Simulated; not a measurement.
## NbSb2

Computed with an electronic-structure code (plane waves, PAW, 420 eV cutoff): PBE with spin–orbit coupling, two-component spinors, 8×8×4 k-mesh, Gaussian smearing of 0.05 eV. The datasets are the program's generated set soft_2.

```xyz
6
Lattice="5.1749 -1.8383 -0.0026 5.1749 1.8383 -0.0026 -4.2187 0.0000 7.2827" Properties=species:S:1:pos:R:3 pbc="T T T"
Nb    0.7655    0.0000    1.3817
Nb    5.3657    0.0000    5.8958
Sb    3.7205    0.0000    0.8110
Sb    2.4108    0.0000    6.4664
Sb    6.8496    0.0000    3.3757
Sb   -0.7183    0.0000    3.9018
```

The chain of runs began from a measured cell (COD), expanded in volume.

The run above is the reference. The same cell was run again with other input settings; several of them aren't fit for production, so the rows show the settings' effect and aren't properties of the material.

```tsv
keys changed	outcome	ΔE (meV/atom)	P (GPa)	gap on the mesh (eV)	cell moment (μB)	largest force component (eV/Å)	SCF iterations	rough core-seconds	new warnings
none (reference)	converged	0.0	0.0	metal	0.00 (no moment typed)	0.000	–	–	–
basis.ecutwfc: 420 → "500 eV"; scf.n_extra_bands: 8	converged	-1.2	0.0	metal	0.00 (no moment typed)	0.000	9	400	–
kpoints.mp_grid.grid: [8, 8, 4] → [5, 5, 3]	converged	-0.9	0.0	0.03	0.00 (no moment typed)	0.022	9	50	–
basis.ecutwfc: 420 → "550 eV"; kpoints.mp_grid.grid: [8, 8, 4] → [6, 6, 3]	converged	-2.7	0.0	metal	0.00 (no moment typed)	0.010	9	200	–
scf.lower_state_search: "off"	converged	0.0	0.0	metal	0.00 (no moment typed)	0.000	9	160	–
basis.ecutrho_ratio: 4 → 6	converged	0.0	0.0	metal	0.00 (no moment typed)	0.000	9	160	–
```

ΔE is the energy with the smearing extrapolated to zero. It is left out where the change alters the Hamiltonian or the spin treatment. The varied runs start from atomic densities (corrected by the program's trained start where that serves), with the default search for lower states unless a row changes it.

**Question.** What happens with these changes: basis.ecutrho_ratio: 4 → 9; scf.initial_density.chi_scale: 0.1; kpoints.mp_grid.shift: [0.5, 0.5, 0.5]?

**Answer.** outcome converged, ΔE (meV/atom) -0.2, P (GPa) 0.0, gap on the mesh (eV) metal, cell moment (μB) 0.00 (no moment typed), largest force component (eV/Å) 0.011, SCF iterations 9, rough core-seconds 150.

1 further run (cut off, refused for memory, with changed atoms or starts, or in doubt) is left out. The relaxed cell is 4 % larger in volume than the cell of this structure in the Crystallography Open Database (22.25 Å³/atom, 1994).

Hardware for the timed runs behind this: 4 threads of Arm Neoverse V2. The hosts were shared with other jobs. The program was a development build.
